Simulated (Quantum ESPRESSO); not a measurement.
Crystal: NbB2.

```xyz
3
Lattice="3.0860 0.0000 0.0000 -1.5430 2.6726 0.0000 0.0000 0.0000 3.3060" Properties=species:S:1:pos:R:3 pbc="T T T"
Nb    0.0000    0.0000    0.0000
B     1.5430    0.8909    1.6530
B     0.0000    1.7817    1.6530
```

Base run:

```yaml
Program: Quantum ESPRESSO 7.5
Functional: PBEsol
Potentials_or_basis: PseudoDojo 0.4.1 SR PBEsol standard
Cutoff: 1116 eV
Density_cutoff: 4463 eV
k_mesh: 10 × 10 × 8
Occupations: fermi-dirac, width 0.05 eV
Spin: no spin polarisation
```

Its results: band gap on the k mesh none (metal or under the smearing width); pressure 1.0 GPa.

Task: The run is repeated on the same cell with these changes: potentials or basis from PseudoDojo 0.4.1 SR PBEsol standard to GBRV 1.5 PBEsol; cutoff from 1116 eV to 612 eV; density cutoff from 4463 eV to 4898 eV. What comes out?

Result: Band gap on the k mesh none (metal or under the smearing width); pressure 0.2 GPa.

Not every run made on this cell is shown here.

Of two timed runs behind this (PBEsol band structure; inputs of 3 atoms), the shorter needed 13 s of wall time and the longer 43 s, on 2 MPI ranks of Arm Neoverse V1 or Arm Neoverse V2. The hosts were shared with other jobs, which can slow a run.
